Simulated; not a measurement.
SnSe2:

```xyz
3
Lattice="3.8110 0.0000 0.0000 -1.9055 3.3004 0.0000 0.0000 0.0000 6.1360" Properties=species:S:1:pos:R:3 pbc="T T T"
Sn    0.0000    0.0000    0.0000
Se    1.9055    1.1001    4.6081
Se    0.0000    2.2003    1.5279
```

Base run:

```yaml
Program: an electronic-structure code
Functional: PBEsol
Potentials_or_basis: all-electron LAPW, scalar-relativistic
Cutoff: 239 eV (chosen from the basis error)
Basis_error_allowed: 0.002 eV/atom
k_mesh: 8 × 8 × 5
Occupations: fermi-dirac, width 0.05 eV
Spin: no spin polarisation
```

Its results: band gap on the k mesh 0.74 eV, indirect (least direct gap 1.01 eV); pressure 2.5 GPa; largest force 0.598 eV/Å.

Question: The run is repeated on the same cell with these changes: functional from PBEsol to r2SCAN. What comes out?

Answer: Band gap on the k mesh 1.10 eV, indirect (least direct gap 1.55 eV); pressure 3.6 GPa; largest force 0.517 eV/Å.

r2SCAN gives the wider gap, since meta-GGAs in the generalised Kohn-Sham scheme recover part of the derivative discontinuity.

Caveats: spin-orbit coupling is left out, which moves the levels of the heavy elements; this functional lacks dispersion, which binds the layers, so the pressure and a relaxed spacing across them are unreliable (some runs).

Wall-clock times with 3 atoms in the input: PBEsol band structure, 34 s; r2SCAN band structure, 44 s. They ran on 2 threads of AMD EPYC 7R43 (Zen 3). The times give a sense of scale, and aren't a controlled comparison. The hosts were shared with other jobs. The program was a development build.
